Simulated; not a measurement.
Structure: Li₄HN (from a published structure, hydrogen sites as listed), at its r2SCAN minimum. It is tetragonal, I4_1/a (No. 88); conventional cell a = 4.832 Å, c = 9.832 Å, 9.56 Å³ an atom. Li has 1 H at 1.93 Å and 2 N at 2.01–2.06 Å; H has 4 Li at 1.93 Å; N has 8 Li at 2.01–2.06 Å.

The questions ask for values computed with an electronic-structure code on this geometry. Spin-unpolarised calculation; the starting structure is a published one, and the numbers are computed.

**Question.** What gap does r2SCAN give, and where are the band edges?

**Answer.** The r2SCAN gap is indirect, 2.47 eV (k = (1/4, 1/6, 0.188) to Γ), below the direct gap of 2.85 eV at Γ.

**Question.** What does LDA give for the gap (8×8×8 mesh)?

**Answer.** With LDA the valence top lies at k = (1/4, 1/6, 0.188) and the conduction bottom at Γ, 1.98 eV higher; the smallest vertical gap, at Γ, is 2.36 eV. The gap differs by -0.49 eV from r2SCAN's.

**Question.** Estimate the gap with r2SCAN0 on 4×4×4.

**Answer.** The r2SCAN0 gap is indirect, 4.01 eV (k = (1/4, 1/6, 0.188) to Γ), below the direct gap of 4.41 eV at Γ. The gap differs by +1.54 eV from r2SCAN's.

**Question.** Roughly how does the cost of the HSE06 run (4×4×4) compare with r2SCAN's (8×8×8)?

**Answer.** About 11 times as much (6 core-minutes against 30 core-seconds, on 4 threads of Intel(R) Xeon(R) Platinum 8259CL CPU @ 2.50GHz (Skylake/Cascade Lake) (shared host)).

**Question.** What fraction of exact exchange does the dielectric-dependent hybrid take (1/ε∞ of PBE, averaged over directions)?

**Answer.** 0.193.

Where an edge lies off the special points, it is a point of the mesh or the k point where a search put PBE's edge or least direct gap, reused for the other functionals, whose own edges may lie a little apart.

Coordinates of k points refer to the reciprocal vectors of the primitive cell of the runs.

The meshes of the hybrids are coarse, so their gaps aren't converged to the digits shown.

PBE's own run along the path (2.05 eV) came before the search for the edges and missed one, so it isn't listed.
